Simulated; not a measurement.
TaS$_{2}$, DFT, PBE, all-electron PAW with datasets made for the crystal, scalar-relativistic, run on 2 threads of Intel(R) Xeon(R) 6975P-C (Granite Rapids) on a shared host.

The cell is COD entry 9007815, as deposited and not checked against the literature; nothing was relaxed. The listed cell was then made from it by scaling, straining or moving an atom.

Command: `dft run input.yaml --threads 2 --pin off --max-ram 8192MiB --backend cpu --events-out ev --progress --plain --runs-dir out`

```yaml
crystal:
  lattice:
    - [3.3359484493, 0.0, 0.0]
    - [-1.6679742246, 2.8890161028, 0.0]
    - [0.0, 0.0, 12.1771149176]
  atoms:
    - { symbol: Ta, position: [0.0, 0.0, 0.25] }
    - { symbol: Ta, position: [0.0, 0.0, 0.75] }
    - { symbol: S, position: [0.3333333333, 0.6666666667, 0.1212] }
    - { symbol: S, position: [0.6666666667, 0.3333333333, 0.6212] }
    - { symbol: S, position: [0.3333333333, 0.6666666667, 0.3788] }
    - { symbol: S, position: [0.6666666667, 0.3333333333, 0.8788] }
kpoints:
  mp_grid: { grid: [7, 7, 2] }
scf:
  occupations: { method: fermi_dirac, width: 0.01 }
hamiltonian:
  xc: pbe
  pseudopotentials: { kind: all_electron, datasets: crystal }
output:
  forces: true
  stress: true
  eigenvalues: true
  efg: { contact_densities: true }
```

**Question.** How large is the problem that the program sets up?

**Answer.** 16 irreducible k-points, 2163 plane waves at Γ, 51 bands.

**Question.** Estimate the wall time and the peak memory.

**Answer.** 9.2 s of wall time for 10 SCF iterations, with a peak of 0.9 GiB. Times on shared machines scatter by tens of per cent.
